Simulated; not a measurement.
TiNi, 2 atoms in the cell. It takes space group Pm-3m (No. 221, cubic). The conventional cell has a = 2.988 Å, b = 2.988 Å, c = 2.988 Å, α = 90.00°, β = 90.00°, γ = 90.00°. Ni (site symmetry m-3m) is surrounded by 8 Ti at 2.59 Å. Ti (site symmetry m-3m) has 8 Ni at 2.59 Å as nearest neighbours. The cell comes from a database or a generator and needn't be the stable form of this composition.

| Quantity | Value |
| --- | --- |
| Program | unnamed code |
| Task | single point |
| Functional | PBE |
| Potentials or basis | all-electron LAPW, scalar-relativistic |
| Cutoff | 280 eV (chosen from the basis error) |
| Basis error allowed | 0.001 eV/atom |
| k mesh | 9 × 9 × 9 |
| Occupations | gaussian, width 0.02 eV |
| Spin | collinear spin, ferromagnetic start |
| Starting moments | [1.0, 1.0] μB |

Potentials or basis: all-electron LAPW, scalar-relativistic.

Command:

```console
$ dft run input.yaml --threads 2 --pin off --max-ram 6144MiB --backend cpu --events-out ev --progress --plain --runs-dir out
```

Hardware: 2 threads of Arm Neoverse V2, with other jobs on the host.

Estimate the wall time of this run.

It took 8.9 s on 2 threads of Arm Neoverse V2, on a shared host, peak memory 0.42 GiB. Counts: scf iterations 11, plane waves 257, k points 35, bands 20.
